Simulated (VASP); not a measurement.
The system is AlAs.

```
As Al
1.0
     0.00000    2.83040    2.83040
     2.83040    0.00000    2.83040
     2.83040    2.83040    0.00000
As Al
1 1
Direct
  0.75000 0.75000 0.75000
  0.00000 0.00000 0.00000
```

Base run:

```yaml
Program: VASP 6.6.1
Functional: r2SCAN-EpsX
Potentials_or_basis: VASP PAW PBE potentials, release 64 (As, Al)
Cutoff: 520 eV
k_mesh: 6 × 6 × 6
Occupations: gaussian, width 0.02 eV
Spin: no spin polarisation
```

Its results: band gap on the k mesh 2.26 eV, indirect (least direct gap 3.20 eV); pressure 0.1 GPa.

Question: The run is repeated on the same cell with these changes: functional from r2SCAN-EpsX to HSE06. What comes out?

Answer: Band gap on the k mesh 2.10 eV, indirect (least direct gap 2.95 eV); pressure 0.7 GPa.

Caveats: the PAW data sets were made with another functional, which shifts forces and pressure a little.

Wall-clock times with 2 atoms in the input: HSE06 band structure, 6.2 min; r2SCAN-EpsX band structure, 7.8 min. They ran on 4 MPI ranks of Intel Xeon 6975P-C (Granite Rapids). The times give a sense of scale, and aren't a controlled comparison. The hosts were shared with other jobs.
